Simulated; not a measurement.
Crystal: LuN.

```
Lu N
1.0
     0.00000    2.38300    2.38300
     2.38300    0.00000    2.38300
     2.38300    2.38300    0.00000
Lu N
1 1
Direct
  0.00000 0.00000 0.00000
  0.50000 0.50000 0.50000
```

```yaml
Program: an electronic-structure code
Task: relaxation of cell and atoms
Functional: PBE
Dispersion: D3(BJ)
Potentials_or_basis: built-in PAW
Cutoff: "420 eV (not typed: the program's choice for these potentials)"
k_mesh: 10 × 10 × 10
Occupations: fermi-dirac, width 0.05 eV
Spin: no spin polarisation
```

At the start: volume 13.53 Å³/atom.

Question: Where does the relaxation end?

Answer: It ends after 7 steps and the volume is 13.17 Å³/atom (-2.7 %); space group Fm-3m (No. 225, to 0.05 Å).

The path:
```
step  energy change (eV)  largest force (eV/Å)  volume (Å³)
   1              0.0000                0.0000        27.06
   2             -0.0083                0.0000        25.89
   3             -0.0119                0.0000        26.37
   4             -0.0120                0.0000        26.36
   5             -0.0106                0.0000        26.36
   6             -0.0106                0.0000        26.35
   7             -0.0106                0.0000        26.35
```

Final structure:
```xyz
2
Lattice="0.0000 2.3617 2.3617 2.3617 0.0000 2.3617 2.3617 2.3617 0.0000" Properties=species:S:1:pos:R:3 pbc="T T T"
Lu    0.0000    0.0000    0.0000
N     2.3617    2.3617    2.3617
```

Caveat: the plane-wave basis is chosen anew once the cell has moved, so the energies of steps on either side of that aren't comparable; the pressure holds a Pulay correction of +0.4 GPa for the finite cutoff; pairwise dispersion overbinds metals, which lowers pressure and volume.

Cost: the PBE+D3(BJ) cell relaxation behind this (2 atoms in its input) took 7.9 s on 2 threads of Arm Neoverse V1, with a peak memory of 0.31 GiB. The command was `dft run input.yaml --threads 2 --pin off --max-ram 5632MiB --backend cpu --events-out ev --progress --plain --runs-dir out`. The host was shared, and the program was a development build.
